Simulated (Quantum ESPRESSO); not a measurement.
Crystal: Sn2Pt.

```
CELL_PARAMETERS angstrom
0.00000 3.21250 3.21250
3.21250 0.00000 3.21250
3.21250 3.21250 0.00000
ATOMIC_POSITIONS crystal
Pt 0.00000 0.00000 0.00000
Sn 0.75000 0.75000 0.75000
Sn 0.25000 0.25000 0.25000
```

| Quantity | Value |
| --- | --- |
| Program | Quantum ESPRESSO 7.5 |
| Task | single point |
| Functional | PBEsol |
| Potentials or basis | GBRV 1.5 PBEsol |
| Cutoff | 925 eV |
| Density cutoff | 7401 eV |
| k mesh | 7 × 7 × 7 |
| Occupations | fermi-dirac, width 0.05 eV |
| Spin | no spin polarisation |

On this cell: pressure 1.3 GPa; largest force zero by symmetry; band gap on the k mesh none (metal or under the smearing width).

The same run follows on a disturbed copy (atoms moved at random, drawn with an rms of 0.05 Å):

```
Pt Sn
1.0
     0.00000    3.21250    3.21250
     3.21250    0.00000    3.21250
     3.21250    3.21250    0.00000
Pt Sn
1 2
Direct
  0.00399 0.99779 0.99208
  0.74753 0.74484 0.75776
  0.24811 0.24053 0.26066
```

Problem. What does the disturbed cell give?

Solution. The energy (extrapolated to zero smearing) moves by +5.3 meV/atom; pressure 1.5 GPa; largest force 0.478 eV/Å; band gap on the k mesh none (metal or under the smearing width).

Forces in eV/Å, atoms in the order of the input:
```
Pt   0.295  0.263 -0.270
Sn  -0.151 -0.062  0.062
Sn  -0.144 -0.201  0.208
```

Stress tensor (GPa, compression positive):
```
 1.46  0.31 -0.30
 0.31  1.47 -0.04
-0.30 -0.04  1.47
```

Time and hardware: of two timed runs behind this (PBEsol single point; inputs of 3 atoms), the shorter took 52 s of wall time and the longer 4.8 min, on 2 MPI ranks of Arm Neoverse V2. Launch command of the longer: `OMP_NUM_THREADS=1 mpirun -n 2 pw.x -nk 2 -in pw.in > pw.out`. The hosts were shared, so the times are rough.
